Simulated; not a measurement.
**¹⁷O NMR of the central transition in Ba₂MgB₆O₁₂**

Cell: a computed structure from the Materials Project (it need not be an observed phase), atoms as given.

Space group R-3:H (No. 148); a = 7.1494, c = 17.0625 Å, γ = 120.00°.

| site | Wyckoff | site symmetry | x | y | z |
| --- | --- | --- | --- | --- | --- |
| Ba | 6c | 3. | 0.0000 | 0.0000 | 0.7910 |
| Mg | 3a | -3. | 0.0000 | 0.0000 | 0.0000 |
| B | 18f | 1 | 0.2239 | 0.1673 | 0.4115 |
| O10 | 18f | 1 | 0.6737 | 0.1020 | 0.4125 |
| O16 | 18f | 1 | 0.0539 | 0.2151 | 0.4116 |

One atom of each set is listed; the run and its k-mesh use a cell of 21 atoms with edges of 7.03, 7.03, 7.03 Å.

Method: Kohn–Sham DFT, PBE, plane waves and PAW, with spin–orbit coupling, 420 eV cutoff, Γ-centred 4×4×4 k-points, Fermi–Dirac smearing 0.02 eV.

¹⁷O has I = 5/2 and Q = -25.58 mb (Pyykkö 2018); at 23.5 T its Larmor frequency is ν₀ = 135.7 MHz. Only the quadrupole interaction is simulated: positions count from each site's isotropic chemical shift, and J coupling is left out, as are shift anisotropy and dipolar coupling, which fast spinning averages.

The O sites: O10 (6 atoms; 1 B at 1.33 Å, 1 Mg at 2.15 Å, angle 122°; also 2 Ba at 2.78–2.94 Å); O16 (6 atoms; 2 B at 1.41–1.42 Å, angle 124°; also 1 Ba at 2.93 Å).

Fitted components of the simulated spectrum:

```
component  |C_Q| (MHz)     η
        A         3.88  0.34
        B         4.88  0.44
```

Problem. Which site most likely gives which component?

Solution. By the calculation, A is O10, B is O16. At O16 V_zz runs parallel to the line that joins its two neighbours (within 2°). Like point charges on the first shell alone (each adding as 1/d³) would give the same order.

Run time: the run behind this (21 atoms in its input) took 6.2 min of wall time on one thread of Arm Neoverse V1. The command was `dft run input.yaml --threads 1 --pin off --max-ram 2560MiB --backend cpu --events-out ev --progress --plain --runs-dir out`. The host was shared, so the time is rough. The program was a development build.
